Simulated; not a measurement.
Deforming YbPb

```yaml
crystal:
  lattice:
    - [3.59564, 0.00000, 0.00000]
    - [0.00000, 3.59564, 0.00000]
    - [0.00000, 0.00000, 4.44300]
  atoms:
    - { symbol: Yb, position: [0.50000, 0.50000, 0.50000] }
    - { symbol: Pb, position: [0.00000, 0.00000, 0.00000] }
```

Atoms are numbered in the order listed.

The conventional cell has a = 3.596 Å, b = 3.596 Å, c = 4.443 Å, α = 90.00°, β = 90.00°, γ = 90.00°. Yb (atom 1) is surrounded by 8 Pb at 3.38 Å and 4 Yb at 3.60 Å. Pb (atom 2) is surrounded by 8 Yb at 3.38 Å and 4 Pb at 3.60 Å.

The cell is COD entry 1537924, as deposited and not checked against the literature; nothing was relaxed.

Semilocal functionals without a Hubbard term describe localised f shells poorly; where the shell is localised, the real material differs.

Spin–orbit coupling is left out, though it moves levels of the heavy atoms by tenths of an eV or more.

All numbers below come from DFT, PBE, all-electron PAW with datasets made for the crystal, scalar-relativistic.

The runs use a Γ-centred 9×9×8 k mesh, Fermi–Dirac smearing of 0.05 eV, cutoff 280 eV (chosen by the program for this cell), no spin polarisation.

The unchanged cell is at 0.87 GPa.

In a metal, stresses and small energies carry noise from the k mesh.

x, y and z are the Cartesian axes of the cell as listed; fractional coordinates follow a strain, and an engineering shear is twice the off-diagonal strain component.

With z strained by +1 % at fixed volume: energy change under 1 meV/atom; stress change (xx, yy, zz, yz, xz, xy) 0.10, 0.10, -0.28, 0.00, 0.00, 0.00 GPa, compression positive.

Task: With this change (z strained by +2 % at fixed volume), what becomes of the energy and stress?

Result: Energy change +2 meV/atom; stress change (xx, yy, zz, yz, xz, xy) 0.21, 0.21, -0.59, 0.00, 0.00, 0.00 GPa, compression positive.

Task: With this change (atom 2 (Pb) moved by (0.2000, 0.0000, 0.0000) Å), what becomes of the energy and stress and forces?

Result: Energy change +20 meV/atom; stress change (xx, yy, zz, yz, xz, xy) 0.00, 0.35, 0.66, 0.00, 0.00, 0.00 GPa, compression positive; change of the force on Pb2 (-0.404, 0.000, 0.000) eV/Å.

Task: What force constant does this one finite step give for Pb2 along its displacement (all its periodic images move with it)?

Result: k = −ΔF·u/|u|² = 2.02 eV/Å², so the force pulls the atom back.

Time and hardware: 4 timed runs behind this (inputs of 2 atoms) took 22 to 69 s of wall time each, on one thread of Arm Neoverse V1 (where recorded). Launch command of the longest: `dft run input.yaml --threads 1 --pin off --max-ram 3072MiB --backend cpu --events-out ev --progress --plain --runs-dir out`. Some hosts were shared, so the times are rough. The program was a development build.
